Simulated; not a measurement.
Level of theory: DFT PBE, scalar-relativistic, plane waves, PAW. Settings: cutoff 420 eV, Γ-centred meshes spaced at most about 0.3 Å⁻¹, and about 0.25 Å⁻¹ or finer for metals (2π included), Gaussian smearing. Spin is collinear.

All energies are static (0 K, no zero-point motion).

Two forms of Fe2As were relaxed alike.

A. (parallel moments up to 2.3 μB)

```xyz
6
Lattice="2.9682 0.0000 0.0000 0.0000 2.9682 0.0000 0.0000 0.0000 9.9594" Properties=species:S:1:pos:R:3 pbc="T T T"
Fe    1.4841    0.0000    7.9074
Fe    0.0000    1.4841    2.0520
Fe    1.4841    0.0000    0.7020
Fe    0.0000    1.4841    9.2574
As    1.4841    0.0000    3.3883
As    0.0000    1.4841    6.5711
```

B. (parallel moments up to 1.8 μB)

```xyz
3
Lattice="3.9440 0.0000 0.0000 -1.9720 3.4156 0.0000 0.0000 0.0000 2.7839" Properties=species:S:1:pos:R:3 pbc="T T T"
Fe    0.0000    2.2771    2.0637
Fe    1.9720    1.1385    0.7202
As    0.0000    0.0000    0.0000
```

Question: Which is lower in energy, and by how much?

Answer: A is lower, by 146 meV/atom. A has space group P4/nmm (No. 129), 14.6 Å³/atom and no gap on its mesh; B has space group P-3m1 (No. 164), 12.5 Å³/atom and no gap. Counting As atoms around Fe (those within 1.25 times the shortest such distance or 1.15 times the sum of covalent radii; a slash parts the counts of unlike sites), A has Fe 1/4 and B has Fe 3. Both come from invented guesses. The lowest form computed isn't among them: it has the Cu2Sb type, space group P4/nmm (No. 129), 13.0 Å³/atom, is reached from a cell as deposited in COD and lies 28 meV/atom below the best shown.

No dispersion correction is applied, so the spacing and binding between layers, chains or molecules are poorly described (P4/nmm), and this can change margins and order among such cells. The magnetic state reached may not be the lowest. Cells relaxed within their symmetry can be saddle points. Some types were kept out of the candidates beforehand, so the set may lack a known form.
